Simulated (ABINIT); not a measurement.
Runs of ABINIT 10.8.3 (patched build) on Li2O. Symmetry: Fm-3m, No. 225, cubic system. Conventional cell: a = 4.654 Å, b = 4.654 Å, c = 4.654 Å, α = 90.00°, β = 90.00°, γ = 90.00°. O (site symmetry m-3m) is surrounded by 8 Li at 2.02 Å. Around Li (site symmetry -43m) lie 4 O at 2.02 Å. The cell comes from a database or a generator and needn't be the stable form of this composition.

```csv
cell,gap on the mesh (eV),pressure (GPa)
relaxed to 5 GPa,5.06,5.0
relaxed to 30 GPa,(b),30.0
relaxed to 10 GPa,5.15,10.0
relaxed to 20 GPa,(a),20.0
relaxed,4.95,0.0
```

Alike in all rows: task relaxation of cell and atoms; level PBE; potentials or basis JTH PAW PBE v2.0; no spin polarisation; k mesh 10 × 10 × 10; cutoff (eV) 626; smearing fermi-dirac 0.05 eV.

**Question.** Estimate the missing entries.

**Answer.** (a) 5.29; (b) 5.40.

A k mesh can miss the band edges.

Cost: 5 timed runs behind this (PBE cell relaxation; inputs of 3 atoms) needed 47 to 64 s of wall time each (median 62 s), on one thread of Arm Neoverse V2. Launch command: `abinit run.abi > log 2>&1`. The hosts were shared with other jobs, which can slow a run.
